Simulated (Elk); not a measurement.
A run of Elk 11.2.3 (patched build) is set up as follows.

The input elk.in:

```
tasks
  0
  21

xctype
  22

rgkmax
  8.0

gmaxvr
  14.0

lmaxapw
  10

lmaxo
  10

nrmtscf
  1.5

nempty
  8

epspot
  1e-06

epsengy
  1e-05

maxscl
  120

stype
  3

swidth
  0.001837466

tforce
  .true.

plot1d
  12 80
  0.0 0.0 0.0
  0.3322253894 0.3322253894 0.0
  0.0 0.5 0.0
  0.0 0.5 0.5
  0.3322253894 0.3322253894 0.5
  0.0 0.0 0.5
  0.0 0.0 0.0
  -0.5 0.5 0.0
  -0.3322253894 0.6677746106 0.0
  -0.3322253894 0.6677746106 0.5
  -0.5 0.5 0.5
  -0.5 0.5 0.0

sppath
  './'

avec
  2.81201248720 -4.90325274131 0.00000000000
  2.81201248720 4.90325274131 0.00000000000
  0.00000000000 0.00000000000 8.93386127103

atoms
  1
  'Ge.in'
  2
  0.3334466300 0.6665533700 0.2500000000   0.000 0.000 0.000
  0.6665533700 0.3334466300 0.7500000000   0.000 0.000 0.000

ngridk
  10 10 6
```

Contents of Ge.in:

```
 'Ge'                                       : spsymb
 'germanium'                                : spname
  -32.0000                                  : spzn
   132414.6196                              : spmass
  0.353553E-06    2.4000    46.1060    500    : rminsp, rmt, rmaxsp, nrmt
  12                                        : nstsp
   1   0   1   2.00000  T                   : nsp, lsp, ksp, occsp, spcore
   2   0   1   2.00000  T
   2   1   1   2.00000  T
   2   1   2   4.00000  T
   3   0   1   2.00000  T
   3   1   1   2.00000  T
   3   1   2   4.00000  T
   3   2   2   4.00000  F
   3   2   3   6.00000  F
   4   0   1   2.00000  F
   4   1   1   1.00000  F
   4   1   2   1.00000  F
   1                                        : apword
    0.1500   0  F                           : apwe0, apwdm, apwve
   0                                        : nlx
   5                                        : nlorb
   0   2                                    : lorbl, lorbord
    0.1500   0  F                           : lorbe0, lorbdm, lorbve
    0.1500   1  F
   1   2                                    : lorbl, lorbord
    0.1500   0  F                           : lorbe0, lorbdm, lorbve
    0.1500   1  F
   2   2                                    : lorbl, lorbord
    0.1500   0  F                           : lorbe0, lorbdm, lorbve
    0.1500   1  F
   2   2                                    : lorbl, lorbord
    0.1500   0  F                           : lorbe0, lorbdm, lorbve
   -1.0759   0  T
   0   2                                    : lorbl, lorbord
    0.1500   0  F                           : lorbe0, lorbdm, lorbve
   -0.4380   0  T
```

Potentials or basis: APW+lo.

Launch:

```sh
$ OMP_NUM_THREADS=2 elk
```

Estimate the density of states at the Fermi level.

1.11 states/eV per cell.

What does it give for the band gap along the path?

None (metal or under the smearing width).

Levels at the corners of the path, in eV from the Fermi level:
```
point  band 12  band 13  band 14  band 15  band 16  band 17
    Γ    -7.46    -5.52     6.64     6.75     8.71     8.83
    X    -6.70    -4.05     0.00     0.02     1.00     1.01
    S    -7.09    -2.25    -1.25    -0.87     1.44     2.46
    R    -6.97    -4.92    -4.92     4.12     4.12     5.10
    A    -5.86    -3.63    -3.63    -2.37    -2.37     6.76
    Z   -11.68     1.89     1.89     7.78     7.78     7.90
    Γ    -7.46    -5.52     6.64     6.75     8.71     8.83
    Y    -7.14    -2.29    -1.27    -0.94     1.41     2.61
   X1    -6.70    -4.05     0.00     0.02     1.00     1.01
   A1    -5.86    -3.63    -3.63    -2.37    -2.37     6.76
    T    -7.05    -4.95    -4.95     4.28     4.28     5.12
    Y    -7.14    -2.29    -1.27    -0.94     1.41     2.61
```

Caveat: some core charge leaks from the spheres.

Time and hardware: the PBEsol band structure behind this (2 atoms in its input) took 59 s (wall time) on 2 threads of Arm Neoverse V2. The host was shared, so the time is rough.
